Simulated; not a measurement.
Method: DFT PBE, scalar-relativistic, plane waves, PAW. All cells share a 420 eV cutoff and Γ-centred k meshes spaced at most about 0.3 Å⁻¹ (about 0.25 or finer for metals, 2π included). No spin polarisation.

Each guess is relaxed in cell and atoms at zero pressure, on a coarse mesh first where it starts far from rest and then on a converged one. The steps can't lower the symmetry of the start, but it can rise. Energies are static (0 K, no zero-point motion).

This guess for ZnAs2 isn't its lowest structure:

```cif
data_structure
_symmetry_space_group_name_H-M 'P4/mmm'
_symmetry_Int_Tables_number 123
_cell_length_a 3.7708
_cell_length_b 3.7708
_cell_length_c 3.3138
_cell_angle_alpha 90.000
_cell_angle_beta 90.000
_cell_angle_gamma 90.000
_cell_volume 47.12
loop_
_atom_site_label
_atom_site_type_symbol
_atom_site_symmetry_multiplicity
_atom_site_Wyckoff_symbol
_atom_site_fract_x
_atom_site_fract_y
_atom_site_fract_z
_atom_site_occupancy
Zn1 Zn 1 d 0.50000 0.50000 0.50000 1
As1 As 2 f 0.00000 0.50000 0.00000 1
```

Problem. What does it relax into?

Solution. P4/mmm at 15.7 Å³/atom → P4/mmm at 20.3 Å³/atom. Conventional cell: a = 3.988 Å, c = 3.833 Å. Around Zn lie 8 As at 2.77 Å; As is surrounded by 4 Zn at 2.77 Å and 4 As at 2.82 Å.

```cif
data_structure
_symmetry_space_group_name_H-M 'P4/mmm'
_symmetry_Int_Tables_number 123
_cell_length_a 3.9880
_cell_length_b 3.9880
_cell_length_c 3.8334
_cell_angle_alpha 90.000
_cell_angle_beta 90.000
_cell_angle_gamma 90.000
_cell_volume 60.97
loop_
_atom_site_label
_atom_site_type_symbol
_atom_site_symmetry_multiplicity
_atom_site_Wyckoff_symbol
_atom_site_fract_x
_atom_site_fract_y
_atom_site_fract_z
_atom_site_occupancy
Zn1 Zn 1 d 0.50000 0.50000 0.50000 1
As1 As 2 f 0.00000 0.50000 0.00000 1
```

Problem. How far does this end lie above the lowest form of ZnAs2 relaxed in the same way, and what is that form?

Solution. It lies 0.36 eV/atom above the lowest of the 5 forms computed, a structure that the Crystallography Open Database (COD) lists. Space group P2_1/c (No. 14), monoclinic, a = 9.388 Å, b = 7.785 Å, c = 8.130 Å, β = 102.5°. Around Zn on its first site lie 4 As at 2.44–2.51 Å; Zn on its second site is surrounded by 4 As at 2.49–2.54 Å; around As on its first site lie 2 As at 2.48–2.49 Å and 2 Zn at 2.49–2.52 Å; As on its second site is surrounded by 2 As at 2.45–2.49 Å and 2 Zn at 2.51–2.54 Å; 2 more sites not described. That form has 24.2 Å³/atom and a gap of 0.23 eV on its mesh; the guess's end has none. Counting As atoms around Zn (those within 1.25 times the shortest such distance or 1.15 times the sum of covalent radii), the guess's end has Zn 8 and the lowest form has Zn 4. The lowest form holds As–As chains (shortest 2.45 Å); in the guess's end the shortest As–As distance is 2.82 Å, near bonding range too.

Kohn–Sham gaps at this level usually fall short of measured ones. Some types were kept out of the candidates beforehand, so the set may lack a known form.
